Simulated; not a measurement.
A relaxation computed with an electronic-structure code, from input to last step.

```yaml
crystal:
  lattice:
    - [2.9193980238, 0.0, 0.0]
    - [-1.4596990119, 2.5282728524, 0.0]
    - [0.0, 0.0, 4.713]
  atoms:
    - { symbol: Ti, position: [0.6666666667, 0.3333333333, 0.27874] }
    - { symbol: Ti, position: [0.3333333333, 0.6666666667, 0.72126] }
    - { symbol: O, position: [0.0, 0.0, 0.0] }
basis:
  ecutwfc: 420
kpoints:
  mp_grid: { grid: [18, 18, 10] }
hamiltonian:
  xc: pbe
scf:
  occupations: { method: gaussian, width: 0.1 }
output:
  forces: true
  stress: true
  eigenvalues: true
relax:
  adjacent_minimum: "off"
  f_tol: 0.01
  max_steps: 40
```

```bash
dft run input.yaml --threads 1 --pin off --max-ram 2560MiB --backend cpu --events-out ev --progress --plain --runs-dir out
```

All numbers below come from DFT PBE, scalar-relativistic, plane waves, PAW.

Of 4 frames 4 are shown, positions in Å and forces in eV/Å; the SCF threshold varies from step to step.

```xyz
3
Lattice="2.9194 0.0000 0.0000 -1.4597 2.5283 0.0000 0.0000 0.0000 4.7130" Properties=species:S:1:pos:R:3:forces:R:3 pbc="T T T" step=1 free_energy_over_end_meV_per_atom=18.33
Ti    1.4597    0.8428    1.3137    0.0000    0.0000   -1.1083
Ti    0.0000    1.6855    3.3993    0.0000    0.0000    1.1083
O     0.0000    0.0000    0.0000    0.0000    0.0000    0.0000
3
Lattice="2.9194 0.0000 0.0000 -1.4597 2.5283 0.0000 0.0000 0.0000 4.7130" Properties=species:S:1:pos:R:3:forces:R:3 pbc="T T T" step=2 free_energy_over_end_meV_per_atom=0.45
Ti    1.4597    0.8428    1.2705    0.0000    0.0000   -0.1625
Ti    0.0000    1.6855    3.4425    0.0000    0.0000    0.1625
O     0.0000    0.0000    0.0000    0.0000    0.0000    0.0000
3
Lattice="2.9194 0.0000 0.0000 -1.4597 2.5283 0.0000 0.0000 0.0000 4.7130" Properties=species:S:1:pos:R:3:forces:R:3 pbc="T T T" step=3 free_energy_over_end_meV_per_atom=0.00
Ti    1.4597    0.8428    1.2629    0.0000    0.0000   -0.0162
Ti    0.0000    1.6855    3.4501    0.0000    0.0000    0.0162
O     0.0000    0.0000    0.0000    0.0000    0.0000    0.0000
3
Lattice="2.9194 0.0000 0.0000 -1.4597 2.5283 0.0000 0.0000 0.0000 4.7130" Properties=species:S:1:pos:R:3:forces:R:3 pbc="T T T" step=4 free_energy_over_end_meV_per_atom=0.00
Ti    1.4597    0.8428    1.2621    0.0000    0.0000   -0.0003
Ti    0.0000    1.6855    3.4509    0.0000    0.0000    0.0003
O     0.0000    0.0000    0.0000    0.0000    0.0000    0.0000
```

The run took 36 s on 1 thread of AMD EPYC 7R43 64-Core Processor (Zen 3), with other jobs on the host, peak memory 0.5 GiB.

Spin polarisation was left out, and a magnetic state may lie lower.